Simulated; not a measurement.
**Two runs on MgPd**

The cell is COD entry 1538006, as deposited and not checked against the literature; nothing was relaxed. The listed cell was then made from it by scaling, straining or moving an atom.

First run: DFT, PBE, PAW with the program's default frozen-core files, scalar-relativistic.

Command: `dft run input.yaml --threads 1 --pin off --max-ram 2048MiB --backend cpu --events-out ev --progress --plain --runs-dir out` The run took 3 s on 1 thread of Intel(R) Xeon(R) 6975P-C (Granite Rapids), on a shared host, peak memory 0.45 GiB.

```yaml
crystal:
  lattice:
    - [3.0652, 0.0, 0.0]
    - [0.0, 3.0652, 0.0]
    - [0.0, 0.0, 3.16]
  atoms:
    - { symbol: Mg, position: [0.0, 0.0, 0.0] }
    - { symbol: Pd, position: [0.5, 0.5, 0.5] }
kpoints:
  mp_grid: { grid: [12, 12, 12] }
scf:
  occupations: { method: fermi_dirac, width: 0.03 }
hamiltonian:
  xc: pbe
  pseudopotentials: { kind: paw }
output:
  forces: true
  stress: true
  eigenvalues: true
  efg: { contact_densities: true }
```

Result: converged; pressure 9.78 GPa; no gap on the k mesh; 6 SCF iterations.

Spin polarisation is left out, and whether a magnetic state lies lower isn't shown here.

The input is then changed:

```diff
@@ -8,7 +8,8 @@
     - { symbol: Pd, position: [0.5, 0.5, 0.5] }
 kpoints:
-  mp_grid: { grid: [12, 12, 12] }
+  mp_grid: { grid: [6, 6, 6] }
 scf:
   occupations: { method: fermi_dirac, width: 0.03 }
+  mixing: { algorithm: anderson, beta: 0.3 }
 hamiltonian:
   xc: pbe
@@ -19,3 +20,7 @@
   eigenvalues: true
   efg: { contact_densities: true }
+  write_density: true
+  write_potential: true
+  elf: true
+  volumetric_format: npy
```

**Question.** What does the second run give?

**Answer.** It converged; energy at zero smearing +26.3 meV/atom from the first run; pressure 10.30 GPa; no gap on the k mesh; 7 SCF iterations.
